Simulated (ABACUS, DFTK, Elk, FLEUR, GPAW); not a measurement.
Fitting the PBEsol energy curve of GaSb

Space group F-43m (No. 216). a = 6.118 Å, b = 6.118 Å, c = 6.118 Å, α = 90.00°, β = 90.00°, γ = 90.00°
```json
{"atom": "Sb", "site": "4c", "symmetry": "-43m", "x": "0.2500", "y": "0.2500", "z": "0.2500"}
{"atom": "Ga", "site": "4a", "symmetry": "-43m", "x": "0.0000", "y": "0.0000", "z": "0.0000"}
```

The cell was scaled at fixed shape and fractions and run with DFTK, PseudoDojo SR PBEsol 0.4.1 standard (PBEsol), cutoff 1088 eV; PBEsol, k mesh 8 × 8 × 8 on the cell of 2 atoms, fermi-dirac occupations of 0.05 eV, no spin polarisation, no spin-orbit coupling. Energies are those that the program minimises, any entropy of the smearing included. For a metal such a mesh isn't converged to the digits shown.

```tsv
V (Å³/atom)	energy over the lowest row (meV/atom)
26.9071	17.319
27.4796	7.150
28.0520	?
28.6245	0.000
29.1970	2.028
29.7695	7.324
30.3420	15.531
```

Task: Fit the third-order Birch-Murnaghan form, give V0, B0 and B′, and predict the energy left open.

Result: With y = (V0/V)^(2/3), E = E0 + (9 V0 B0/16) [(y - 1)³ B′ + (y - 1)² (6 - 4y)]. Least squares through the rows shown give V0 = 28.5753 Å³/atom, E0 = -0.033 meV, B0 = 51.03 GPa (1 eV/Å³ = 160.218 GPa) and B′ = 4.58, with a largest miss of 0.020 meV. At V = 28.0520 the form with these constants gives 1.547 meV; the run gave 1.559 meV an atom. Other set-ups at this level, from all their volumes (Å³/atom, GPa): ABACUS, PseudoDojo NC SR 0.4.1 PBEsol standard, plane waves: V0 28.575, B0 51.01; Elk, all-electron APW+lo, large basis: V0 28.547, B0 50.93; FLEUR, all-electron, FLAPW: V0 28.539, B0 50.99; GPAW, PAW data sets generated for this functional: V0 28.559, B0 51.99.

Wall-clock times with 2 atoms in the input, where recorded: PBEsol equation of state in GPAW, 56 s on one thread. The times give a sense of scale. The hosts were shared, so the times are rough.
